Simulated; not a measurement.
Al2O3 (Pnnm), random displacements

Theory: DFT r2SCAN, scalar-relativistic, plane waves, PAW. The runs took a 500 eV cutoff, a Γ-centred 6×4×8 mesh and Gaussian smearing (0.05 eV). No spin polarisation. Energies are free energies at this smearing, counted from the undisturbed cell; pressure is positive in compression.

The undisturbed cell (relaxed at this level; this form isn't the usual structure):

```
CELL_PARAMETERS angstrom
4.62895 0.00000 0.00000
0.00000 9.60880 0.00000
0.00000 0.00000 2.99543
ATOMIC_POSITIONS crystal
Al 0.41496 0.33080 0.50000
Al 0.58504 0.66920 0.50000
Al 0.91496 0.16920 0.00000
Al 0.08504 0.83080 0.00000
O 0.73265 0.22260 0.50000
O 0.00000 0.00000 0.00000
O 0.76735 0.72260 0.00000
O 0.23265 0.27740 0.00000
O 0.26735 0.77740 0.50000
O 0.50000 0.50000 0.50000
```

The atoms are displaced (Å, in the unstrained cell):

```
atom ux uy uz
 Al1  -0.076   0.040  -0.044
 Al2   0.059   0.065   0.086
 Al3   0.146  -0.001   0.123
 Al4   0.067  -0.091  -0.073
  O5  -0.078  -0.015  -0.082
  O6   0.150   0.058   0.004
  O7  -0.025   0.053   0.069
  O8  -0.146  -0.043  -0.123
  O9  -0.120  -0.212  -0.060
 O10   0.024   0.146   0.099
```

Strain (Voigt, engineering shear): (0.0049, -0.0039, -0.0038, 0.0097, -0.0759, 0.0098).

What are the energy change, the stress and the forces?

ΔE = 209.1 meV/atom; stress (xx, yy, zz, yz, xz, xy; compression positive) (4.96, 1.96, 1.32, -0.22, 5.36, 5.74) GPa; gap on the mesh 3.64 eV.
| atom | Fx (eV/Å) | Fy | Fz |
| --- | --- | --- | --- |
| Al1 | 1.74 | 1.10 | -0.04 |
| Al2 | -0.54 | 0.72 | -1.69 |
| Al3 | -6.62 | -1.41 | -0.32 |
| Al4 | -1.56 | 2.77 | -0.41 |
| O5 | 0.31 | 0.18 | 0.71 |
| O6 | 0.99 | -4.49 | -0.32 |
| O7 | 0.57 | 1.13 | 0.93 |
| O8 | 5.24 | 4.80 | -0.18 |
| O9 | 1.20 | 0.83 | 1.51 |
| O10 | -1.33 | -5.65 | -0.19 |

Cost: 1 run of about 2.1 core-minutes, on Intel Xeon Platinum 8488C (Sapphire Rapids) (shared hosts).